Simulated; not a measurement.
The system is Ti3Nb.

```
Nb Ti
1.0
     4.13343    0.00000    0.00000
     0.00000    4.13343    0.00000
     0.00000    0.00000    4.13343
Nb Ti
1 3
Direct
  0.00000 0.00000 0.00000
  0.50000 0.50000 0.00000
  0.50000 0.00000 0.50000
  0.00000 0.50000 0.50000
```

The cell comes from a database or a generator and needn't be the stable form of this composition.

```yaml
Program: an electronic-structure code
Task: relaxation of cell and atoms
Functional: PBEsol
Potentials_or_basis: built-in PAW
Cutoff: "420 eV (not typed: the program's choice for these potentials)"
k_mesh: 7 × 7 × 7
Occupations: fermi-dirac, width 0.05 eV
Spin: no spin polarisation
```

At the start: volume 17.66 Å³/atom.

**Question.** How do energy, volume and symmetry change on relaxing?

**Answer.** It ends after 4 steps and the volume is 16.93 Å³/atom (-4.1 %); space group Pm-3m (No. 221, to 0.05 Å).

Step by step:
```
step  energy change (eV)  largest force (eV/Å)  volume (Å³)
   1              0.0000                0.0000        70.62
   2             -0.0469                0.0000        67.98
   3             -0.0473                0.0000        67.70
   4             -0.0471                0.0000        67.70
```

Final structure:
```cif
data_structure
_symmetry_space_group_name_H-M 'P 1'
_symmetry_Int_Tables_number 1
_cell_length_a 4.0757
_cell_length_b 4.0757
_cell_length_c 4.0757
_cell_angle_alpha 90.000
_cell_angle_beta 90.000
_cell_angle_gamma 90.000
_cell_volume 67.70
loop_
_atom_site_label
_atom_site_type_symbol
_atom_site_fract_x
_atom_site_fract_y
_atom_site_fract_z
_atom_site_occupancy
Nb1 Nb 0.00000 0.00000 0.00000 1
Ti1 Ti 0.50000 0.50000 0.00000 1
Ti2 Ti 0.50000 0.00000 0.50000 1
Ti3 Ti 0.00000 0.50000 0.50000 1
```

Caveat: the plane-wave basis is chosen anew once the cell has moved, so the energies of steps on either side of that aren't comparable; the PAW data sets come from PBE, with cores solved anew for the run's functional, which leaves a small shift of forces and pressure.

Cost: the PBEsol cell relaxation behind this (4 atoms in its input) needed 7.9 s (wall time) on 2 threads of Arm Neoverse V1, with a peak memory of 0.34 GiB. Command: `dft run input.yaml --threads 2 --pin off --max-ram 5632MiB --backend cpu --events-out ev --progress --plain --runs-dir out`. The host was shared with other jobs. The program was a development build.
